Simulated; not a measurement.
Ti$_{3}$AlN: strain energy, fitted

Ti$_{3}$AlN, Pm-3m, a = 4.086 Å. The structure is a Materials Project entry; whether it is the stable form wasn't checked. The program: PBEsol, PAW, 420 eV, Γ-centred 10×10×10 mesh on 5 atoms, Gaussian smearing 0.10 eV; no spin polarisation. Series: strain along c alone, the other axes held, atoms fixed by symmetry; x is the strain in per cent. y is the free energy over the unstrained cell, V0 = 13.646 Å³/atom.

```tsv
x (%)	y (meV/atom)
-4.5	?
-3.0	9.71
-1.5	2.19
0.0	0.00
1.5	2.02
3.0	7.66
4.5	16.79
```

Question: Fit y = c2 x² + c3 x³ to the other rows, turn c2 into a modulus, and predict the missing energy.

Answer: Least squares on the rows shown. y = 0.97276 x² − 0.032802 x³. In eV per unit strain² c2 is 9.728; this is C33 with relaxed ions (E = ½ C33 V0 ε²): 2 × 9.728 × 160.2 / (13.646) = 228 GPa. The unstrained cell keeps some stress along the strain, worth a slope of 0.04 meV/atom per %, which the form leaves out. At x = -4.5 the fit asked for gives 22.69 meV/atom. The run gave 23.99 meV/atom, so the fit is 1.30 meV/atom too low, 5.4 % of the span of the series, against an rms of 0.12 meV/atom on the fitted rows. The row lies outside the fitted range. With a term in x⁴ added, a fit to the same known rows predicts 23.70 meV/atom, so most of the miss is curvature that the known rows already hold.

Cost: 7 runs of about 1.6 core-minutes in all, on Arm Neoverse V1 (shared hosts).